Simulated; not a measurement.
LiAlSiH2O5, one structure, two calculations

Cell: a Materials Project structure (computed, not necessarily an observed phase), taken as it stands.

```yaml
crystal:
  lattice:
    - [11.43488, 0.00000, 0.00000]
    - [0.00000, 8.44725, 0.00000]
    - [0.00000, 0.00000, 5.04929]
  atoms:
    - { symbol: Li, position: [0.38018, 0.70762, 0.10121] }
    - { symbol: Li, position: [0.11982, 0.20762, 0.60121] }
    - { symbol: Li, position: [0.61982, 0.29238, 0.60121] }
    - { symbol: Li, position: [0.88018, 0.79238, 0.10121] }
    - { symbol: Al, position: [0.64748, 0.64480, 0.72996] }
    - { symbol: Al, position: [0.85252, 0.14480, 0.22996] }
    - { symbol: Al, position: [0.14748, 0.85520, 0.72996] }
    - { symbol: Al, position: [0.35252, 0.35520, 0.22996] }
    - { symbol: Si, position: [0.72885, 0.46884, 0.19919] }
    - { symbol: Si, position: [0.77115, 0.96884, 0.69919] }
    - { symbol: Si, position: [0.27115, 0.53116, 0.69919] }
    - { symbol: Si, position: [0.22885, 0.03116, 0.19919] }
    - { symbol: H, position: [0.40106, 0.98137, 0.00424] }
    - { symbol: H, position: [0.09894, 0.48137, 0.50424] }
    - { symbol: H, position: [0.59894, 0.01863, 0.50424] }
    - { symbol: H, position: [0.47619, 0.15463, 0.30700] }
    - { symbol: H, position: [0.52381, 0.84537, 0.80700] }
    - { symbol: H, position: [0.02381, 0.65463, 0.80700] }
    - { symbol: H, position: [0.90106, 0.51863, 0.00424] }
    - { symbol: H, position: [0.97619, 0.34536, 0.30700] }
    - { symbol: O, position: [0.32670, 0.53418, 0.40160] }
    - { symbol: O, position: [0.17330, 0.03418, 0.90160] }
    - { symbol: O, position: [0.98692, 0.23175, 0.33056] }
    - { symbol: O, position: [0.36628, 0.94992, 0.17221] }
    - { symbol: O, position: [0.84252, 0.08153, 0.89991] }
    - { symbol: O, position: [0.34252, 0.41847, 0.89991] }
    - { symbol: O, position: [0.25426, 0.70990, 0.81341] }
    - { symbol: O, position: [0.75426, 0.79010, 0.81341] }
    - { symbol: O, position: [0.65748, 0.58153, 0.39991] }
    - { symbol: O, position: [0.15748, 0.91847, 0.39991] }
    - { symbol: O, position: [0.01308, 0.76825, 0.83056] }
    - { symbol: O, position: [0.48692, 0.26825, 0.33056] }
    - { symbol: O, position: [0.51308, 0.73175, 0.83056] }
    - { symbol: O, position: [0.24574, 0.20990, 0.31341] }
    - { symbol: O, position: [0.67330, 0.46582, 0.90160] }
    - { symbol: O, position: [0.86628, 0.55008, 0.17221] }
    - { symbol: O, position: [0.63372, 0.05008, 0.67221] }
    - { symbol: O, position: [0.74574, 0.29010, 0.31341] }
    - { symbol: O, position: [0.82670, 0.96582, 0.40160] }
    - { symbol: O, position: [0.13372, 0.44992, 0.67221] }
```

Sites (sets of like atoms) are named by element and the number of their first atom in this list.

First run. The numbers come from a DFT calculation (PBE, plane waves and PAW, scalar-relativistic, 420 eV cutoff, Γ-centred 2×3×5 k-points, Fermi–Dirac smearing 0.02 eV).

| site | atom | V_zz (10²¹ V/m²) | η |
| --- | --- | --- | --- |
| Li | 1 | -0.12 | 0.56 |
| Al | 5 | -1.87 | 0.27 |
| Si | 9 | 3.24 | 0.13 |
| H13 | 13 | 4.21 | 0.06 |
| H16 | 16 | 4.16 | 0.08 |
| O21 | 21 | 5.50 | 0.75 |
| O23 | 23 | 13.04 | 0.53 |
| O24 | 24 | 12.92 | 0.62 |
| O25 | 25 | 7.24 | 0.02 |
| O27 | 27 | 6.44 | 0.76 |

Second run. The same atoms and settings, except that the functional is r2SCAN and the cutoff is 500 eV.

(1) What does the second run give?

Answers

(1) 

```
site  atom   V_zz     η  change of V_zz
  Li     1  -0.11  0.62           +0.01
  Al     5  -1.80  0.27           +0.07
  Si     9   3.28  0.13           +0.04
 H13    13   4.13  0.06           -0.08
 H16    16   4.09  0.09           -0.07
 O21    21   5.37  0.74           -0.13
 O23    23  13.53  0.49           +0.49
 O24    24  13.39  0.62           +0.47
 O25    25   7.09  0.02           -0.15
 O27    27   6.36  0.76           -0.08
```

The largest change of V_zz is on O23, from 13.04 to 13.53. In per cent, |V_zz| changes by -3 on Al, +1 on Si, -2 on H, -2 to +4 on O (all sites that start above 0.5).

For the first run: With these PAW files V_zz is typically within 2 to 3 % of all-electron values, but misses above 10 % occur on Li.
For the second run: The largest force is 0.6 eV/Å, so the atoms aren't at the calculated equilibrium and relaxing them would move these values. With these PAW files V_zz is typically within 2 to 3 % of all-electron values, but misses above 10 % occur on Al, Li.

Cost: of two timed runs behind this (inputs of 40 atoms), the shorter needed 2 min of wall time and the longer 4 min, on one thread of Arm Neoverse V2. Launch command: `dft run input.yaml --threads 1 --pin off --max-ram 2560MiB --backend cpu --events-out ev --progress --plain --runs-dir out`. The hosts were shared, so the times are rough. The program was a development build.
